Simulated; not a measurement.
# AlAs (F-43m): further runs

Runs on AlAs. Level: PBEsol. Tasks: relaxation of cell and atoms.

All numbers are computed with an electronic-structure code; they aren't measurements. Logs are shortened: lines on timing, memory, paths and dates and some standing lists are left out, and cuts for length are marked.

## (1) The crystal as given

The structure is cubic, space group F-43m (No. 216). The conventional cell has a = 5.661 Å, b = 5.661 Å, c = 5.661 Å, α = 90.00°, β = 90.00°, γ = 90.00°. As (site symmetry -43m) has 4 Al at 2.45 Å as nearest neighbours. Al (site symmetry -43m) is surrounded by 4 As at 2.45 Å.

## (2) Relaxation of cell and atoms, PBEsol, target pressure 20 GPa, at which the enthalpy is minimised

File input.yaml:

```yaml
crystal:
  lattice:
    - [0.0, 2.8304, 2.8304]
    - [2.8304, 0.0, 2.8304]
    - [2.8304, 2.8304, 0.0]
  atoms:
    - { symbol: As, position: [0.75, 0.75, 0.75] }
    - { symbol: Al, position: [0.0, 0.0, 0.0] }
kpoints:
  mp_grid: { grid: [8, 8, 8] }
scf:
  occupations: { method: fermi_dirac, width: 0.05 }
hamiltonian:
  xc: pbesol
  pseudopotentials: { kind: all_electron, lapw: { basis_error: 0.001 } }
output:
  forces: true
  stress: true
relax:
  f_tol: 0.01
  max_steps: 60
  cell: { p_target: 20 }
```

Potentials or basis: all-electron LAPW, scalar-relativistic.

The run is started by

```
$ dft run input.yaml --threads 1 --pin off --max-ram 3072MiB --backend cpu --events-out ev --progress --plain --runs-dir out
```

What it wrote:

```text
Warning: RAYON_NUM_THREADS=1 ignored (pool sized by the plan → 1); use --threads N
The last accepted step is kept in <dir> (removed where the run ends without a failure and the disk answers)
LAPW: plane waves up to 8.567 Å⁻¹, error target 1.0e-3 eV per atom; small_component_spin mean_spin; Al in spheres of 1.106 Å, 11 of its electrons in bands, Dirac shells []; As in spheres of 1.272 Å, 23 of its electrons in bands, Dirac shells [] (how accurate: hamiltonian.pseudopotentials.lapw.basis_error, Limitations)
Engine: dft, x86_64-unknown-linux-gnu
Pseudopotentials: kind: all_electron
Pseudopotential: As, LAPW, valence charge 23, lapw/all_electron/scalar/gaussian/As, Koelling and Harmon's equation, gaussian nucleus
Pseudopotential: Al, LAPW, valence charge 11, lapw/all_electron/scalar/gaussian/Al, Koelling and Harmon's equation, gaussian nucleus
Functional definition: PBEsol
  exchange = pbesol_x
  correlation = pbesol_c
Crystal: 2 atoms, lattice volume = 45.350 Å³
Basis set: ecut = 279.63641857507935 eV, 531 PW (Γ), exchange–correlation at level 2
Bands: 21, of which v1, the nominal top of the filled ones, is band 17 counted from 1 (16 counted from 0)
Symmetry: 24 space group operations
Space group: F-43m (ITA 216), of the structure as read, at distance tolerance 3.6e-5 Å
k-points: 29 of 512 (time reversal used)
Non-local potential: As, projectors of the file, none
Non-local potential: Al, projectors of the file, none
Initial density: superposition of atomic densities (chi_scale 0.1, normalization cell, long waves kept (reshape's long-wave potential 0.00 eV rms))
Initial wavefunctions: plane waves of lowest kinetic energy (no species holds an atomic orbital)
Functional: x = pbesol(κ = 0.804, μ = 0.12345679012345678), c = pbesol(β = 0.046)
iter 1 solved again at ethr=2.49e-3 eV; its pass at ethr=1.00e-1 eV (dr2=8.47e-1 eV) is discarded
SCF iter   1: F=—  HF=-68076.522094 eV  |F-HF|=—  |Δ(HF+E_count)|=         —  Δρ=3.57e-2  dr2=8.48e-1  ethr=2.49e-3  ⟨swp⟩=2.0  Hψ=3966  notcnv=0
preconditioner: auto → none  [insulator: Δε(μ)=1.878 eV  Ē_g=10.143 eV  σ=0.050 eV  W_gap=1.00  n_scr=14 (ndim 8)  ℏωp=15.6 eV  f_vac=0.010  D(μ)=0.00/eV (n_scr^D=0)  ε∞_Penn≈3.4]
iter 2 solved again at ethr=1.95e-4 eV; its pass at ethr=2.49e-3 eV (dr2=6.63e-2 eV) is discarded
SCF iter   2: F=—  HF=-68076.296539 eV  |F-HF|=—  |Δ(HF+E_count)|=   2.26e-1  Δρ=1.29e-2  dr2=6.62e-2  ethr=1.95e-4  ⟨swp⟩=2.0  Hψ=3057  notcnv=0
SCF iter   3: F=—  HF=-68076.282824 eV  |F-HF|=—  |Δ(HF+E_count)|=   1.37e-2  Δρ=4.16e-3  dr2=8.36e-3  ethr=1.95e-4  ⟨swp⟩=2.0  Hψ=1772  notcnv=0
SCF iter   4: F=—  HF=-68076.281013 eV  |F-HF|=—  |Δ(HF+E_count)|=         —  Δρ=6.91e-4  dr2=1.15e-4  ethr=2.46e-5  ⟨swp⟩=2.0  Hψ=1663  notcnv=0
the basis was enlarged: its passes take 151.9 KiB over the memory plan, 1 of 1 planned eigensolver slots
SCF iter   5: F=—  HF=-68076.280858 eV  |F-HF|=—  |Δ(HF+E_count)|=   1.54e-4  Δρ=1.70e-4  dr2=9.91e-6  ethr=3.38e-7  ⟨swp⟩=2.9  Hψ=1695  notcnv=0
SCF iter   6: F=—  HF=-68076.280863 eV  |F-HF|=—  |Δ(HF+E_count)|=   4.23e-6  Δρ=2.28e-5  dr2=1.30e-7  ethr=2.92e-8  ⟨swp⟩=2.9  Hψ=1708  notcnv=0
SCF iter   7: F=-68076.280863 eV  HF=-68076.280863 eV  |F-HF|=6.55e-9  |Δ(HF+E_count)|=   1.70e-7  Δρ=4.06e-6  dr2=5.69e-9  ethr=3.84e-10  ⟨swp⟩=3.0  Hψ=1761  notcnv=0
SCF 1 converged in 7 iterations: F = -68076.280863 eV  dr2 = 5.69e-9
relax step   1: F+E_penalty+E_count = -68076.28086285 eV  Δ(F+E_penalty+E_count) = +0.000e0 eV  max|allowed force component| = 3.296e-17 eV/Å  Δτ_max = 0.0000 Å  P = +0.520 GPa  Ω = 45.350 Å³  (7 SCF iters, accepted)
Crystal: 2 atoms, lattice volume = 39.035 Å³
Basis set: ecut = 309.03266828184564 eV, 531 PW (Γ), exchange–correlation at level 2
Initial density: handed on by an earlier stage of this run
Initial wavefunctions: those handed on with the density
iter 1 solved again at ethr=1.99e-5 eV; its pass at ethr=1.00e-1 eV (dr2=6.75e-3 eV) is discarded
SCF iter   1: F=—  HF=-68075.999038 eV  |F-HF|=—  |Δ(HF+E_count)|=         —  Δρ=2.92e-3  dr2=6.81e-3  ethr=1.99e-5  ⟨swp⟩=3.7  Hψ=3239  notcnv=0
preconditioner: auto → none  [insulator: Δε(μ)=1.053 eV  Ē_g=10.699 eV  σ=0.050 eV  W_gap=1.00  n_scr=14 (ndim 8)  ℏωp=16.8 eV  f_vac=0.046  D(μ)=0.00/eV (n_scr^D=0)  ε∞_Penn≈3.5]
SCF iter   2: F=—  HF=-68075.997012 eV  |F-HF|=—  |Δ(HF+E_count)|=   2.03e-3  Δρ=1.17e-3  dr2=9.51e-4  ethr=1.99e-5  ⟨swp⟩=2.0  Hψ=1653  notcnv=0
iter 3 solved again at ethr=6.29e-8 eV; its pass at ethr=2.80e-6 eV (dr2=2.14e-5 eV) is discarded
SCF iter   3: F=—  HF=-68075.996966 eV  |F-HF|=—  |Δ(HF+E_count)|=   4.56e-5  Δρ=2.59e-4  dr2=2.12e-5  ethr=6.29e-8  ⟨swp⟩=2.0  Hψ=2925  notcnv=0
SCF iter   4: F=—  HF=-68075.996970 eV  |F-HF|=—  |Δ(HF+E_count)|=   3.71e-6  Δρ=9.20e-5  dr2=2.86e-6  ethr=6.24e-8  ⟨swp⟩=2.9  Hψ=1709  notcnv=0
SCF iter   5: F=—  HF=-68075.996970 eV  |F-HF|=—  |Δ(HF+E_count)|=   1.35e-7  Δρ=2.26e-5  dr2=1.17e-7  ethr=8.43e-9  ⟨swp⟩=2.5  Hψ=1669  notcnv=0
SCF iter   6: F=-68075.996970 eV  HF=-68075.996970 eV  |F-HF|=3.20e-9  |Δ(HF+E_count)|=   7.10e-8  Δρ=2.95e-6  dr2=2.29e-9  ethr=3.45e-10  ⟨swp⟩=3.0  Hψ=1729  notcnv=0
SCF 2 converged in 6 iterations: F = -68075.996970 eV  dr2 = 2.29e-9
relax step   2: F+E_penalty+E_count = -68075.99696970 eV  Δ(F+E_penalty+E_count) = +2.839e-1 eV  max|allowed force component| = 3.918e-17 eV/Å  Δτ_max = 0.0000 Å  P = +15.711 GPa  Ω = 39.035 Å³  (6 SCF iters, accepted)
Crystal: 2 atoms, lattice volume = 37.561 Å³
Basis set: ecut = 317.0663556804338 eV, 531 PW (Γ), exchange–correlation at level 2
iter 1 solved again at ethr=1.15e-6 eV; its pass at ethr=1.00e-1 eV (dr2=3.92e-4 eV) is discarded
SCF iter   1: F=—  HF=-68075.828133 eV  |F-HF|=—  |Δ(HF+E_count)|=         —  Δρ=7.30e-4  dr2=3.88e-4  ethr=1.15e-6  ⟨swp⟩=3.9  Hψ=3266  notcnv=0
preconditioner: auto → none  [insulator: Δε(μ)=0.953 eV  Ē_g=10.914 eV  σ=0.050 eV  W_gap=1.00  n_scr=14 (ndim 8)  ℏωp=17.1 eV  f_vac=0.051  D(μ)=0.00/eV (n_scr^D=0)  ε∞_Penn≈3.5]
SCF iter   2: F=—  HF=-68075.828043 eV  |F-HF|=—  |Δ(HF+E_count)|=   9.07e-5  Δρ=3.16e-4  dr2=6.05e-5  ethr=1.14e-6  ⟨swp⟩=2.0  Hψ=1654  notcnv=0
iter 3 solved again at ethr=4.68e-9 eV; its pass at ethr=1.78e-7 eV (dr2=1.59e-6 eV) is discarded
SCF iter   3: F=—  HF=-68075.828046 eV  |F-HF|=—  |Δ(HF+E_count)|=   3.58e-6  Δρ=7.29e-5  dr2=1.58e-6  ethr=4.68e-9  ⟨swp⟩=2.0  Hψ=2915  notcnv=0
SCF iter   4: F=—  HF=-68075.828046 eV  |F-HF|=—  |Δ(HF+E_count)|=   1.14e-7  Δρ=2.54e-5  dr2=1.93e-7  ethr=4.65e-9  ⟨swp⟩=3.0  Hψ=1707  notcnv=0
SCF iter   5: F=-68075.828046 eV  HF=-68075.828046 eV  |F-HF|=4.00e-9  |Δ(HF+E_count)|=   1.96e-9  Δρ=6.17e-6  dr2=8.62e-9  ethr=5.67e-10  ⟨swp⟩=2.6  Hψ=1680  notcnv=0
SCF 3 converged in 5 iterations: F = -68075.828046 eV  dr2 = 8.62e-9
relax step   3: F+E_penalty+E_count = -68075.82804633 eV  Δ(F+E_penalty+E_count) = +1.689e-1 eV  max|allowed force component| = 3.556e-17 eV/Å  Δτ_max = 0.0000 Å  P = +21.165 GPa  Ω = 37.561 Å³  (5 SCF iters, accepted)
Crystal: 2 atoms, lattice volume = 37.867 Å³
Basis set: ecut = 315.3587438823277 eV, 531 PW (Γ), exchange–correlation at level 2
iter 1 solved again at ethr=6.94e-8 eV; its pass at ethr=1.00e-1 eV (dr2=2.36e-5 eV) is discarded
SCF iter   1: F=—  HF=-68075.867246 eV  |F-HF|=—  |Δ(HF+E_count)|=         —  Δρ=1.48e-4  dr2=1.63e-5  ethr=6.94e-8  ⟨swp⟩=4.2  Hψ=3241  notcnv=0
preconditioner: auto → none  [insulator: Δε(μ)=0.968 eV  Ē_g=10.867 eV  σ=0.050 eV  W_gap=1.00  n_scr=14 (ndim 8)  ℏωp=17.1 eV  f_vac=0.054  D(μ)=0.00/eV (n_scr^D=0)  ε∞_Penn≈3.5]
SCF iter   2: F=—  HF=-68075.867243 eV  |F-HF|=—  |Δ(HF+E_count)|=   3.79e-6  Δρ=6.40e-5  dr2=2.56e-6  ethr=4.79e-8  ⟨swp⟩=2.0  Hψ=1654  notcnv=0
iter 3 solved again at ethr=1.98e-10 eV; its pass at ethr=7.52e-9 eV (dr2=6.72e-8 eV) is discarded
SCF iter   3: F=—  HF=-68075.867243 eV  |F-HF|=—  |Δ(HF+E_count)|=   1.54e-7  Δρ=1.47e-5  dr2=6.66e-8  ethr=1.98e-10  ⟨swp⟩=2.0  Hψ=2916  notcnv=0
SCF iter   4: F=-68075.867243 eV  HF=-68075.867243 eV  |F-HF|=6.98e-9  |Δ(HF+E_count)|=   4.29e-9  Δρ=5.13e-6  dr2=8.00e-9  ethr=1.96e-10  ⟨swp⟩=3.0  Hψ=1710  notcnv=0
SCF 4 converged in 4 iterations: F = -68075.867243 eV  dr2 = 8.00e-9
relax step   4: F+E_penalty+E_count = -68075.86724266 eV  Δ(F+E_penalty+E_count) = -3.920e-2 eV  max|allowed force component| = 3.874e-17 eV/Å  Δτ_max = 0.0000 Å  P = +19.956 GPa  Ω = 37.867 Å³  (4 SCF iters, accepted)
iter 1 solved again at ethr=2.36e-11 eV; its pass at ethr=1.00e-1 eV (dr2=8.02e-9 eV) is discarded
SCF iter   1: F=—  HF=-68075.867243 eV  |F-HF|=—  |Δ(HF+E_count)|=         —  Δρ=5.14e-6  dr2=8.02e-9  ethr=2.36e-11  ⟨swp⟩=5.0  Hψ=2920  notcnv=0
preconditioner: auto → none  [insulator: Δε(μ)=0.969 eV  Ē_g=10.867 eV  σ=0.050 eV  W_gap=1.00  n_scr=14 (ndim 8)  ℏωp=17.1 eV  f_vac=0.052  D(μ)=0.00/eV (n_scr^D=0)  ε∞_Penn≈3.5]
SCF iter   2: F=-68075.867243 eV  HF=-68075.867243 eV  |F-HF|=8.29e-10  |Δ(HF+E_count)|=   2.18e-8  Δρ=2.53e-6  dr2=1.53e-9  ethr=2.36e-11  ⟨swp⟩=2.0  Hψ=1655  notcnv=0
SCF 5 converged in 2 iterations: F = -68075.867243 eV  dr2 = 1.53e-9
relax step   5: F+E_penalty+E_count = -68075.86724292 eV  Δ(F+E_penalty+E_count) = -2.558e-7 eV  max|allowed force component| = 4.163e-17 eV/Å  Δτ_max = 0.0000 Å  P = +19.956 GPa  Ω = 37.867 Å³  stress off target by 4.42e-2 GPa  SCF on the basis re-selected at this cell (its energy is not comparable with the rows above)  (2 SCF iters)
basis re-selected at this cell: Δ(F+E_penalty+E_count) = -2.558e-7 eV, ΔP = -0.000 GPa vs the last step (what re-selecting the basis moved, after the strain that the cell walked since its last selection, with what the two solves' SCF thresholds leave and, on support functions, any second-order correction that the steps lacked; it is no measure of the basis error at this ecutwfc). This SCF's stress stands 4.42e-2 GPa from its target on what of the cell is left free (relax.cell.stress_tol is 5.00e-2 GPa) and its largest allowed force component is 4.16e-17 eV/Å (relax.f_tol is 1.00e-2 eV/Å): within both
SCF converged after 2 iterations
Free energy (F): -68075.867243 eV
Harris-Foulkes:  -68075.867243 eV  (|F-HF|=8.29e-10)
Internal energy: -68075.867242 eV  (E = F + TS)
E sigma→0 (E₀):  -68075.867242 eV
Entropy (-TS):   -0.000001 eV (-0.000 meV/atom)
Fermi energy:    10.102706 eV
--- Per-component energies (eV) ---
  E_band       = -1777.160240
  E_kinetic    = 69467.328796
  E_xc         = -2735.184446
  E_electrostatic = -134808.011591  (all electrons and nuclei)
  E_smearing   = -0.000001  (= −TS)
  E_closure    = 0.000000  (closes the sum)
  E_atoms      = -68066.213488  (free atoms, spherical and without spin; not in F)
  Σ components = -68075.867243   (vs F -68075.867243, Δ=0.00e0)
  Basis errors (estimates in eV, not in F): energy 5.8e-4 per atom: plane waves 5.4e-4 (3.2e-4 summed), levels above the bands 2.1e-38, relativity 8.0e-9, radial functions 4.4e-5, core shells 4.2e-11; eigenvalues (radial functions only) 5.3e-7; not estimated: angular momenta, meshes, grids; target (lapw.basis_error) 1.0e-3; muffin-tin radii Al 1.041 Å, As 1.198 Å
--- Forces (eV/Å), atoms counted from 1 ---
  atom   1  As     0.00000000    -0.00000000    -0.00000000
  atom   2  Al    -0.00000000     0.00000000     0.00000000
  max |Σ_I F_I| component: 2.54e-17 eV/Å
--- Stress (GPa, compression-positive) ---
       19.955767      -0.000000       0.000000
       -0.000000      19.955767       0.000000
        0.000000       0.000000      19.955767
  P = ⅓ Tr σ = 19.9558 GPa (199.558 kbar)
--- Relaxed structure (4 steps of the walk, 4 accepted, 1 SCFs on fresh bases) ---
  F+E_penalty+E_count = -68075.86724292 eV   max|allowed force component| = 4.163e-17 eV/Å   (the final SCF, on the basis selected at the relaxed cell)
  cell:  # Å, volume = 37.8666 Å³
    - [3.273776531135416e-33, 2.665276331691859, 2.665276331691859]
    - [2.665276331691859, -2.0349642056376765e-33, 2.665276331691859]
    - [2.665276331691859, 2.665276331691859, 2.5890859142150717e-33]
  atoms:
    - { symbol: As, position: [0.7499999999999999, 0.7499999999999999, 0.7499999999999999] }
    - { symbol: Al, position: [1.2327739511845718e-33, -2.498506929955811e-35, -1.2678593676477809e-33] }
```

Wall time 17 s (1 thread of Intel Xeon 6975P-C (Granite Rapids), shared host); peak memory 0.31 GiB.

Results:

```yaml
Free_energy: -68075.8672 eV
Relaxed_volume: 18.93 Å³/atom
Relaxed_cell: a = 3.769 Å, b = 3.769 Å, c = 3.769 Å, α = 60.00°, β = 60.00°, γ = 60.00°
Space_group_after_relaxing_to_0.05_Å: F-43m (No. 216)
Energy_change_on_relaxing_the_enthalpy_is_what_falls: +206.8 meV/atom
Ionic_steps: 5
Pressure_after_relaxing: 20.0 GPa
Band_gap_on_the_k_mesh: 0.97 eV
```

The path:
| step | energy change (eV) | largest force (eV/Å) | volume (Å³) |
| --- | --- | --- | --- |
| 1 | 0.0000 | 0.0000 | 45.35 |
| 2 | 0.2839 | 0.0000 | 39.04 |
| 3 | 0.4528 | 0.0000 | 37.56 |
| 4 | 0.4136 | 0.0000 | 37.87 |
| 5 | 0.4136 | 0.0000 | 37.87 |

Final structure:
```
CELL_PARAMETERS angstrom
0.00000 2.66528 2.66528
2.66528 0.00000 2.66528
2.66528 2.66528 0.00000
ATOMIC_POSITIONS crystal
As 0.75000 0.75000 0.75000
Al 0.00000 0.00000 0.00000
```

Caveat: the volume moved by over 15 %. PBEsol gaps usually lie below the measured ones, often by a third to a half.

## (3) Relaxation of cell and atoms, PBEsol, target pressure 30 GPa, at which the enthalpy is minimised

input.yaml, as its differences from that of step 2:

```diff
@@ -21,2 +21,2 @@
   max_steps: 60
-  cell: { p_target: 20 }
+  cell: { p_target: 30 }
```

Potentials or basis: all-electron LAPW, scalar-relativistic.

The run is started by

```
$ dft run input.yaml --threads 1 --pin off --max-ram 3072MiB --backend cpu --events-out ev --progress --plain --runs-dir out
```

Wall time 19 s (1 thread of Intel Xeon 6975P-C (Granite Rapids), shared host); peak memory 0.31 GiB.

The run converged. Its results:

```yaml
Free_energy: -68075.5192 eV
Relaxed_volume: 17.81 Å³/atom
Relaxed_cell: a = 3.693 Å, b = 3.693 Å, c = 3.693 Å, α = 60.00°, β = 60.00°, γ = 60.00°
Space_group_after_relaxing_to_0.05_Å: F-43m (No. 216)
Energy_change_on_relaxing_the_enthalpy_is_what_falls: +380.8 meV/atom
Ionic_steps: 6
Pressure_after_relaxing: 30.0 GPa
Band_gap_on_the_k_mesh: 0.82 eV
```

The path:
| step | energy change (eV) | largest force (eV/Å) | volume (Å³) |
| --- | --- | --- | --- |
| 1 | 0.0000 | 0.0000 | 45.35 |
| 2 | 0.2839 | 0.0000 | 39.04 |
| 3 | 0.9836 | 0.0000 | 34.53 |
| 4 | 0.7433 | 0.0000 | 35.71 |
| 5 | 0.7617 | 0.0000 | 35.61 |
| 6 | 0.7617 | 0.0000 | 35.61 |

Final structure:
```
As Al
1.0
     0.00000    2.61133    2.61133
     2.61133    0.00000    2.61133
     2.61133    2.61133    0.00000
As Al
1 1
Direct
  0.75000 0.75000 0.75000
  0.00000 0.00000 0.00000
```

Caveat: the volume moved by over 15 %.
